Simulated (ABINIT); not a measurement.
# BaO (P6_3/mmc) in ABINIT: reference runs

Aim: a first look at BaO with PBE, on the cell as given.

All numbers are computed with ABINIT 10.8.3 (patched build); they aren't measurements. Logs are shortened: lines on timing, memory, paths and dates and some standing lists are left out, and cuts for length are marked. The log counts tension as positive stress, the text compression.

### 1 Starting point

Symmetry: P6_3/mmc, No. 194, hexagonal system. Conventional cell: a = 3.819 Å, b = 3.819 Å, c = 6.654 Å, α = 90.00°, β = 90.00°, γ = 120.00°. Around Ba (site symmetry -6m2) lie 6 O at 2.76 Å. O (site symmetry -3m) has 6 Ba at 2.76 Å as nearest neighbours.

The cell comes from a database or a generator and needn't be the stable form of this composition.

### 2 Single point, PBE

Contents of run.abi:

```
pp_dirpath "./"
pseudos "Ba.GGA_PBE-JTH.xml, O.GGA_PBE-JTH.xml"

acell 3*1.0
rprim
     7.2161714124     0.0000000000     0.0000000000
    -3.6080857062     6.2493877612     0.0000000000
     0.0000000000     0.0000000000    12.5746140478
ntypat 2
znucl 56 8
natom 4
typat 1 1 2 2
xred
     0.6666666667     0.3333333333     0.7500000000
     0.3333333333     0.6666666667     0.2500000000
     0.0000000000     0.0000000000     0.0000000000
     0.0000000000     0.0000000000     0.5000000000

ecut 625.861884 eV
pawecutdg 45.0
pawxcdev 0

kptopt 1
ngkpt 8 8 4
nshiftk 1
shiftk 0.0 0.0 0.0

ixc 11

nband 20
occopt 3
tsmear 0.00183747

nstep 100
tolvrs 1.0e-9

iomode 3
prtwf 0
prtden 0
prteig 0
prtebands 0
enunit 2
```

Potentials or basis: JTH PAW PBE v2.0.

Run with:

```sh
$ abinit run.abi > log 2>&1
```

run.abo:

```text
.Version 10.8.3 of ABINIT
 Symmetries : space group P6_3/m m c (#194); Bravais hP (primitive hexag.)
================================================================================
 Values of the parameters that define the memory need of the present run
     intxc =       0    ionmov =       0      iscf =      17    lmnmax =      18
     lnmax =       6     mgfft =      60  mpssoang =       3    mqgrid =    3798
     natom =       4  nloc_mem =       2    nspden =       1   nspinor =       1
    nsppol =       1      nsym =      24    n1xccc =       1    ntypat =       2
    occopt =       3   xclevel =       2
       mpw =        3014          nfft =       61440          nkpt =          30
 PAW method is used; the additional fine FFT grid is defined by:
   mgfftf=        80    nfftf =    162000
================================================================================
================================================================================

--------------------------------------------------------------------------------
------------- Echo of variables that govern the present computation ------------
--------------------------------------------------------------------------------
 -outvars: echo values of preprocessed input variables --------
            acell      1.0000000000E+00  1.0000000000E+00  1.0000000000E+00 Bohr
              amu      1.37327000E+02  1.59994000E+01
             ecut      2.30000000E+01 Hartree
           enunit           2
              ixc          11
         kptrlatt        8    0    0      0    8    0      0    0    4
          kptrlen      5.02984562E+01
            natom           4
            nband          20
            ngfft          32      32      60
          ngfftdg          45      45      80
             nkpt          30
            nstep         100
             nsym          24
           ntypat           2
           occopt           3
        pawecutdg      4.50000000E+01 Hartree
         pawxcdev           0
           prtden           0
        prtebands           0
           prteig           0
            prtwf           0
            rprim      7.2161714124E+00  0.0000000000E+00  0.0000000000E+00
                      -3.6080857062E+00  6.2493877612E+00  0.0000000000E+00
                       0.0000000000E+00  0.0000000000E+00  1.2574614048E+01
          spgroup         194
           tolvrs      1.00000000E-09
           tsmear      1.83747000E-03 Hartree
            typat      1  1  2  2
           useylm           1
           xangst      1.9093167294E+00  1.1023445277E+00  4.9906493891E+00
                      -1.0294257650E-16  2.2046890554E+00  1.6635497964E+00
                       0.0000000000E+00  0.0000000000E+00  7.3876451462E-16
                       0.0000000000E+00  0.0000000000E+00  3.3270995927E+00
            xcart      3.6080857062E+00  2.0831292537E+00  9.4309605359E+00
                      -1.9453327628E-16  4.1662585075E+00  3.1436535120E+00
                       0.0000000000E+00  0.0000000000E+00  1.3960626042E-15
                       0.0000000000E+00  0.0000000000E+00  6.2873070239E+00
             xred      6.6666666667E-01  3.3333333333E-01  7.5000000000E-01
                       3.3333333333E-01  6.6666666667E-01  2.5000000000E-01
                       0.0000000000E+00  0.0000000000E+00  1.1102230246E-16
                       0.0000000000E+00  0.0000000000E+00  5.0000000000E-01
            znucl       56.00000    8.00000

================================================================================

 chkinp: Checking input parameters for consistency.

================================================================================
== DATASET  1 ==================================================================

--- !DatasetInfo
iteration_state: {dtset: 1, }
dimensions: {natom: 4, nkpt: 30, mband: 20, nsppol: 1, nspinor: 1, nspden: 1, mpw: 3014, }
cutoff_energies: {ecut:  23.0, pawecutdg:  45.0, }
electrons: {nelect:   3.20000000E+01, charge:   0.00000000E+00, occopt:   3.00000000E+00, tsmear:   1.83747000E-03, }
meta: {optdriver: 0, ionmov: 0, optcell: 0, iscf: 17, paral_kgb: 0, }
...

 Exchange-correlation functional for the present dataset will be:
  GGA: Perdew-Burke-Ernzerhof functional - ixc=11
  J.P.Perdew, K.Burke, M.Ernzerhof, PRL 77, 3865 (1996)

 Real(R)+Recip(G) space primitive vectors, cartesian coordinates (Bohr,Bohr^-1):
 R(1)=  7.2161714  0.0000000  0.0000000  G(1)=  0.1385776  0.0800078  0.0000000
 R(2)= -3.6080857  6.2493878  0.0000000  G(2)=  0.0000000  0.1600157  0.0000000
 R(3)=  0.0000000  0.0000000 12.5746140  G(3)=  0.0000000  0.0000000  0.0795253
 Unit cell volume ucvol=  5.6707301E+02 bohr^3
 Angles (23,13,12)=  9.00000000E+01  9.00000000E+01  1.20000000E+02 degrees

 Coarse grid specifications (used for wave-functions):

 getcut: wavevector=  0.0000  0.0000  0.0000  ngfft=  32  32  60
         ecut(hartree)=     23.000   => boxcut(ratio)=   2.05406

 Fine grid specifications (used for densities):

 getcut: wavevector=  0.0000  0.0000  0.0000  ngfft=  45  45  80
         ecut(hartree)=     45.000   => boxcut(ratio)=   2.01918

--- Pseudopotential description ------------------------------------------------
- pspini: atom type   1  psp file is ./Ba.GGA_PBE-JTH.xml
 Pseudopotential format is: paw10
 basis_size (lnmax)=  6 (lmn_size= 18), orbitals=   0   0   1   1   2   2
 Spheres core radius: rc_sph= 2.31518568
 Shapefunction is SIN type: shapef(r)=[sin(pi*r/rshp)/(pi*r/rshp)]**2
 Radius for shape functions =  1.90897922
 Compensation charge density is not taken into account in XC energy/potential

- pspini: atom type   2  psp file is ./O.GGA_PBE-JTH.xml
 Pseudopotential format is: paw10
 basis_size (lnmax)=  4 (lmn_size=  8), orbitals=   0   0   1   1
 Spheres core radius: rc_sph= 1.41465230
 Shapefunction is SIN type: shapef(r)=[sin(pi*r/rshp)/(pi*r/rshp)]**2
 Radius for shape functions =  1.20231231
 Compensation charge density is not taken into account in XC energy/potential

   4.24181030E+03                                ecore*ucvol(ha*bohr**3)
--------------------------------------------------------------------------------

[... 7 lines left out ...]

     iter   Etot(hartree)      deltaE(h)  residm     nres2
 ETOT  1  -84.300053856911    -8.430E+01 2.885E-02 6.248E+01
 ETOT  2  -84.267457866847     3.260E-02 2.187E-02 8.831E+01
 ETOT  3  -84.161726512688     1.057E-01 4.775E-03 4.315E+00
 ETOT  4  -84.162917013647    -1.191E-03 1.547E-03 1.274E+00
 ETOT  5  -84.160728715164     2.188E-03 3.074E-04 6.374E-02
 ETOT  6  -84.160948016807    -2.193E-04 2.467E-04 4.881E-03
 ETOT  7  -84.160945886715     2.130E-06 8.609E-05 2.553E-04
 ETOT  8  -84.160951194099    -5.307E-06 1.023E-04 1.100E-04
 ETOT  9  -84.160950966396     2.277E-07 3.518E-05 4.172E-06
 ETOT 10  -84.160950971260    -4.864E-09 4.115E-05 3.165E-06
 ETOT 11  -84.160950963176     8.083E-09 1.333E-05 1.510E-08
 ETOT 12  -84.160950963471    -2.944E-10 1.535E-05 2.359E-09
 ETOT 13  -84.160950963475    -4.349E-12 4.897E-06 1.006E-09
 ETOT 14  -84.160950963474     1.407E-12 5.624E-06 4.802E-12

 At SCF step   14       nres2   =  4.80E-12 < tolvrs=  1.00E-09 =>converged.

 Cartesian components of stress tensor (hartree/bohr^3)
  sigma(1 1)= -3.42525682E-05  sigma(3 2)=  0.00000000E+00
  sigma(2 2)= -3.42525682E-05  sigma(3 1)=  0.00000000E+00
  sigma(3 3)= -2.74144512E-05  sigma(2 1)=  0.00000000E+00

--- !ResultsGS
iteration_state: {dtset: 1, }
comment   : Summary of ground state results
lattice_vectors:
- [  7.2161714,   0.0000000,   0.0000000, ]
- [ -3.6080857,   6.2493878,   0.0000000, ]
- [  0.0000000,   0.0000000,  12.5746140, ]
lattice_lengths: [   7.21617,    7.21617,   12.57461, ]
lattice_angles: [ 90.000,  90.000, 120.000, ] # degrees, (23, 13, 12)
lattice_volume:   5.6707301E+02
convergence: {deltae:  1.407E-12, res2:  4.802E-12, residm:  5.624E-06, diffor: null, }
etotal    :  -8.41609510E+01
entropy   :   0.00000000E+00
fermie    :   1.39152535E-01
cartesian_stress_tensor: # hartree/bohr^3
- [ -3.42525682E-05,   0.00000000E+00,   0.00000000E+00, ]
- [  0.00000000E+00,  -3.42525682E-05,   0.00000000E+00, ]
- [  0.00000000E+00,   0.00000000E+00,  -2.74144512E-05, ]
pressure_GPa:   9.4068E-01
xred      :
- [  6.6667E-01,   3.3333E-01,   7.5000E-01, Ba]
- [  3.3333E-01,   6.6667E-01,   2.5000E-01, Ba]
- [  0.0000E+00,   0.0000E+00,   1.1102E-16,  O]
- [  0.0000E+00,   0.0000E+00,   5.0000E-01,  O]
cartesian_forces: # hartree/bohr
- [ -3.26497866E-29,  -4.03936352E-29,  -0.00000000E+00, ]
- [  2.33212762E-29,   1.21180906E-28,  -0.00000000E+00, ]
- [  4.66425524E-30,  -4.03936352E-29,  -0.00000000E+00, ]
- [  4.66425524E-30,  -4.03936352E-29,  -0.00000000E+00, ]
force_length_stats: {min:   4.06620344E-29, max:   1.23404594E-28, mean:   6.41669028E-29, }
...

 Integrated electronic density in atomic spheres:
 ------------------------------------------------
 Atom  Sphere_radius  Integrated_density
    1        2.31519          6.53561892
    2        2.31519          6.53561892
    3        1.41465          4.48430632
    4        1.41465          4.48430632

================================================================================

 ----iterations are completed or convergence reached----

 Mean square residual over all n,k,spin=   17.821E-09; max=  56.238E-07
 reduced coordinates (array xred) for    4 atoms
       0.666666666667      0.333333333333      0.750000000000
       0.333333333333      0.666666666667      0.250000000000
       0.000000000000      0.000000000000      0.000000000000
       0.000000000000      0.000000000000      0.500000000000
 rms dE/dt=  2.8823E-28; max dE/dt=  2.6926E-28; dE/dt below (all hartree)
    1       0.000000000000     -0.000000000000      0.000000000000
    2      -0.000000000000     -0.000000000000      0.000000000000
    3       0.000000000000      0.000000000000      0.000000000000
    4       0.000000000000      0.000000000000      0.000000000000

 cartesian coordinates (angstrom) at end:
    1      1.90931672941059     1.10234452769321     4.99064938911165
    2     -0.00000000000000     2.20468905538642     1.66354979637055
    3      0.00000000000000     0.00000000000000     0.00000000000000
    4      0.00000000000000     0.00000000000000     3.32709959274110

 cartesian forces (hartree/bohr) at end:
    1     -0.00000000000000    -0.00000000000000    -0.00000000000000
    2      0.00000000000000     0.00000000000000    -0.00000000000000
    3      0.00000000000000    -0.00000000000000    -0.00000000000000
    4      0.00000000000000    -0.00000000000000    -0.00000000000000
 frms,max,avg= 4.2064584E-29 1.2118091E-28   0.000E+00  0.000E+00  0.000E+00 h/b

 cartesian forces (eV/Angstrom) at end:
    1     -0.00000000000000    -0.00000000000000    -0.00000000000000
    2      0.00000000000000     0.00000000000000    -0.00000000000000
    3      0.00000000000000    -0.00000000000000    -0.00000000000000
    4      0.00000000000000    -0.00000000000000    -0.00000000000000
 frms,max,avg= 2.1630479E-27 6.2313727E-27   0.000E+00  0.000E+00  0.000E+00 e/A
 length scales=  1.000000000000  1.000000000000  1.000000000000 bohr
              =  0.529177210544  0.529177210544  0.529177210544 angstroms
 Fermi (or HOMO) energy (hartree) =   0.13915   Average Vxc (hartree)=  -0.36850
 Eigenvalues (hartree) for nkpt=  30  k points:
 kpt#   1, nband= 20, wtk=  0.00391, kpt=  0.0000  0.0000  0.0000 (reduced coord)
  -0.86192   -0.85396   -0.48702   -0.46030   -0.29350   -0.29302   -0.29302   -0.29040
  -0.29004   -0.29004    0.01731    0.05871    0.05871    0.06367    0.06367    0.09513
   0.21069    0.23971    0.24640    0.28354
      occupation numbers for kpt#   1
   2.00000    2.00000    2.00000    2.00000    2.00000    2.00000    2.00000    2.00000
   2.00000    2.00000    2.00000    2.00000    2.00000    2.00000    2.00000    2.00000
   0.00000    0.00000    0.00000    0.00000
 prteigrs : prtvol=0 or 1, do not print more k-points.

 Fermi (or HOMO) energy (eV) =   3.78653   Average Vxc (eV)= -10.02728
 Eigenvalues (   eV  ) for nkpt=  30  k points:
 kpt#   1, nband= 20, wtk=  0.00391, kpt=  0.0000  0.0000  0.0000 (reduced coord)
 -23.45401  -23.23756  -13.25258  -12.52536   -7.98663   -7.97336   -7.97336   -7.90232
  -7.89231   -7.89231    0.47111    1.59763    1.59763    1.73262    1.73262    2.58874
   5.73307    6.52284    6.70480    7.71563
 prteigrs : prtvol=0 or 1, do not print more k-points.

--- !EnergyTerms
iteration_state     : {dtset: 1, }
comment             : Components of total free energy in Hartree
kinetic             :  3.33841531439955E+01
hartree             :  1.46213002984200E+01
xc                  : -2.52237238249111E+01
Ewald energy        : -7.22082561564550E+01
psp_core            :  7.48018372512433E+00
local_psp           : -4.60746881548698E+01
PAW spherical_terms :  3.86007965863659E+00
internal            : -8.41609513100596E+01
'-kT*entropy'       : -9.46674270836798E-14
total_energy        : -8.41609513100597E+01
total_energy_eV     : -2.29013615292723E+03
...

--- !EnergyTermsDC
iteration_state     : {dtset: 1, }
comment             : '"Double-counting" decomposition of free energy'
band_energy         : -8.28277224624912E+00
Ewald energy        : -7.22082561564550E+01
psp_core            :  7.48018372512433E+00
xc_dc               : -1.55602987540796E+01
PAW spherical_terms :  4.41019246818584E+00
internal            : -8.41609509634736E+01
'-kT*entropy'       : -9.46674270836798E-14
total_energy_dc     : -8.41609509634737E+01
total_energy_dc_eV  : -2.29013614349615E+03
...

--- !EnergyTermsWithPAWCore
iteration_state     : {dtset: 1, }
comment             : 'Components of total free energy, including PAW core contributions'
Total energy        : -1.64219946685327E+04
Total energy DC     : -1.64219946681861E+04
Total energy (eV)   : -4.46865239854884E+05
Total energy DC (eV): -4.46865239845453E+05
...

 Cartesian components of stress tensor (hartree/bohr^3)
  sigma(1 1)= -3.42525682E-05  sigma(3 2)=  0.00000000E+00
  sigma(2 2)= -3.42525682E-05  sigma(3 1)=  0.00000000E+00
  sigma(3 3)= -2.74144512E-05  sigma(2 1)=  0.00000000E+00

-Cartesian components of stress tensor (GPa)         [Pressure=  9.4068E-01 GPa]
- sigma(1 1)= -1.00774535E+00  sigma(3 2)=  0.00000000E+00
- sigma(2 2)= -1.00774535E+00  sigma(3 1)=  0.00000000E+00
- sigma(3 3)= -8.06561000E-01  sigma(2 1)=  0.00000000E+00

== END DATASET(S) ==============================================================
================================================================================

 -outvars: echo values of variables after computation  --------
            acell      1.0000000000E+00  1.0000000000E+00  1.0000000000E+00 Bohr
           etotal     -8.4160950963E+01
            fcart     -3.2649786647E-29 -4.0393635235E-29 -0.0000000000E+00
                       2.3321276177E-29  1.2118090571E-28 -0.0000000000E+00
                       4.6642552353E-30 -4.0393635235E-29 -0.0000000000E+00
                       4.6642552353E-30 -4.0393635235E-29 -0.0000000000E+00
            rprim      7.2161714124E+00  0.0000000000E+00  0.0000000000E+00
                      -3.6080857062E+00  6.2493877612E+00  0.0000000000E+00
                       0.0000000000E+00  0.0000000000E+00  1.2574614048E+01
           strten     -3.4252568234E-05 -3.4252568228E-05 -2.7414451165E-05
                       0.0000000000E+00  0.0000000000E+00  0.0000000000E+00
           xangst      1.9093167294E+00  1.1023445277E+00  4.9906493891E+00
                      -1.0294257650E-16  2.2046890554E+00  1.6635497964E+00
                       0.0000000000E+00  0.0000000000E+00  7.3876451462E-16
                       0.0000000000E+00  0.0000000000E+00  3.3270995927E+00
             xred      6.6666666667E-01  3.3333333333E-01  7.5000000000E-01
                       3.3333333333E-01  6.6666666667E-01  2.5000000000E-01
                       0.0000000000E+00  0.0000000000E+00  1.1102230246E-16
                       0.0000000000E+00  0.0000000000E+00  5.0000000000E-01
 Calculation completed.
```

It took 62 s on 1 thread of Arm Neoverse V2, shared host; peak memory 0.17 GiB.

Results:

* Free energy: -2290.1361 eV
* Pressure: 0.9 GPa
* Band gap on the k mesh: 2.40 eV, indirect (least direct gap 2.47 eV)
* Valence electrons inside the program's atomic spheres: Ba 6.54; O 4.48

Caveat: this set's barium file shifts pressures by 1.5 GPa and gaps by 0.1 eV against other sets; spin-orbit coupling is left out, which moves the levels of the heavy elements.
